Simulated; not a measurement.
## SiC with Mn replacing Si: field gradients at two levels of theory

Cell: a supercell of SiC (wurtzite type, P6_3mc) built from a structure deposited in the COD, with the ions relaxed around the defect (PBE).

Space group P3m1 (No. 156); a = 6.1520, c = 10.0960 Å, γ = 120.00°.

```
site  Wyckoff  site symmetry       x       y       z
  Mn       1a            3m.  0.0000  0.0000  0.0063
 Si2       1a            3m.  0.0000  0.0000  0.5009
 Si3       3d            .m.  0.0016  0.5008  0.0017
 Si4       3d            .m.  0.9999  0.4999  0.5028
 Si9       3d            .m.  0.1661  0.8338  0.2533
Si10       3d            .m.  0.1671  0.8329  0.7525
Si15       1c            3m.  0.6666  0.3333  0.2511
Si16       1c            3m.  0.6666  0.3333  0.7530
 C17       1a            3m.  0.0000  0.0000  0.2051
 C18       1a            3m.  0.0000  0.0000  0.6888
 C19       3d            .m.  0.0006  0.5003  0.1904
 C20       3d            .m.  0.9982  0.4991  0.6890
 C25       3d            .m.  0.1680  0.8319  0.4417
 C26       3d            .m.  0.1729  0.8271  0.9359
 C31       1c            3m.  0.6667  0.3333  0.4391
 C32       1c            3m.  0.6666  0.3333  0.9404
```

One atom of each set is listed.

First run. Level of theory: DFT, PBE, plane waves and PAW, scalar-relativistic, collinear spin, 420 eV cutoff, Γ-centred 4×4×2 k-points, Fermi–Dirac smearing 0.01 eV, cell charge -1. Start moments as typed (μB): 4 on each Mn, none on the rest.

```tsv
site	V_zz (10²¹ V/m²)	η	m (μB)
Mn	-5.84	0.00	2.87
Si2	0.29	0.00	0.00
Si3	0.88	0.97	0.01
Si4	0.22	0.27	0.00
Si9	-1.42	0.42	0.01
Si10	-1.08	0.13	0.01
Si15	0.57	0.00	0.00
Si16	-0.047	0.01	0.00
C17	-1.18	0.00	0.02
C19	0.20	0.13	0.00
C20	0.11	0.43	0.01
C25	-0.19	0.74	0.01
C26	-0.50	0.15	-0.03
C32	0.27	0.00	0.00
```

Second run. The same atoms and settings, except that the functional is r2SCAN and the cutoff is 500 eV.

(1) What does the second run give?

Answers

(1) 

```csv
site,V_zz,η,change of V_zz,m (μB)
Mn,-6.09,0.00,-0.25,3.11
Si2,0.38,0.00,+0.09,0.00
Si3,0.97,0.78,+0.09,0.01
Si4,0.23,0.14,+0.01,0.00
Si9,-1.49,0.40,-0.07,0.01
Si10,-1.10,0.13,-0.02,0.01
Si15,0.60,0.00,+0.03,0.00
Si16,-0.013,0.02,+0.03,0.00
C17,-1.38,0.00,-0.20,0.01
C19,0.20,0.20,0.00,0.00
C20,0.11,0.49,0.00,0.01
C25,-0.21,0.68,-0.02,0.00
C26,-0.54,0.21,-0.04,-0.06
C32,0.28,0.00,+0.01,0.00
```

The largest change of V_zz is on Mn, from -5.84 to -6.09. In per cent, |V_zz| changes by +4 on Mn (all sites that start above 2). Where |V_zz| stays above 0.1, η moves most on Si3, from 0.97 to 0.78. The table leaves out 2 of the 16 sites, with |V_zz| up to 0.11; their tensors move by 0.01 at most along any direction. The statements above cover all sites. The absolute magnetisation of the cell goes from 4.3 to 4.5 μB.

The defect repeats with the cell of 32 atoms, so it feels its images: sites between two images don't show the values beside a lone defect, and zeros or small values of η there can come from the images' arrangement. C and Si carry a gradient in the pure host already, so the values there aren't the defect's effect alone. A uniform background compensates the cell's charge. The defect cell has no gap above 0.1 eV on its mesh, so the values can hang on the smearing and the k-mesh.
For the first run: The centre was started off its lattice site, so that it could distort.
For the second run: The program didn't check the stability of this electronic state in full, so a lower one may lie near.

Timing: of two timed runs behind this (inputs of 32 atoms), the shorter took 2.1 min of wall time and the longer 3.1 min, on 4 threads of Arm Neoverse V2. Launch command: `dft run input.yaml --threads 4 --pin off --max-ram 8192MiB --backend cpu --events-out ev --progress --plain --runs-dir out`. The machines were shared, so the times are rough. The program was a development build.
